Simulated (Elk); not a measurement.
**Si under changes of volume**

One of the cells (20.165 Å³/atom); the others are scaled copies at fixed shape and fractional positions:

```
Si
1.0
     0.00000    2.72185    2.72185
     2.72185    0.00000    2.72185
     2.72185    2.72185    0.00000
Si
2
Direct
  0.50000 0.50000 0.50000
  0.75000 0.75000 0.75000
```

```yaml
Program: Elk 11.2.3 (patched build)
Functional: LDA
Potentials_or_basis: APW+lo converged
rgkmax: 10
k_mesh: 8 × 8 × 8
Occupations: fermi-dirac, width 0.05 eV
Spin: no spin polarisation
```

| volume (Å³/atom) | energy over the lowest point (meV/atom) | gap on the mesh (eV) |
| --- | --- | --- |
| 18.955 | 9.15 | 0.43 |
| 19.358 | 1.85 | 0.47 |
| 19.761 | 0.00 | 0.50 |
| 20.165 | 3.05 | 0.53 |
| 20.568 | ? | ? |
| 20.971 | 21.91 | 0.59 |
| 21.375 | 36.85 | 0.61 |

Q: What does the run at 20.568 Å³/atom give?

A: Energy over the lowest point 10.51 meV/atom; gap on the mesh 0.56 eV.

Worked out: A Birch-Murnaghan fit of order 3 (a polynomial in V^(-2/3)) to the other rows has its minimum at 19.70 Å³/atom with B0 = V·E''(V) = 97 GPa and B' = 4.4. It gives 10.51 meV/atom at 20.568 Å³/atom, against the run's 10.51. A straight line through the other rows of the gap, of slope 1.5 eV per unit of ln V, gives 0.56 eV, against the run's 0.56.

Energies are extrapolated to zero smearing.

Caveats: some core charge leaks from the spheres.

A mesh can miss the band edges.

Cost: 7 timed runs behind this (LDA equation of state; inputs of 2 atoms) needed 23 to 27 s of wall time each (median 24 s), on 4 threads of Arm Neoverse V1. Launch command: `OMP_NUM_THREADS=4 elk`. The hosts were shared, so the times are rough.
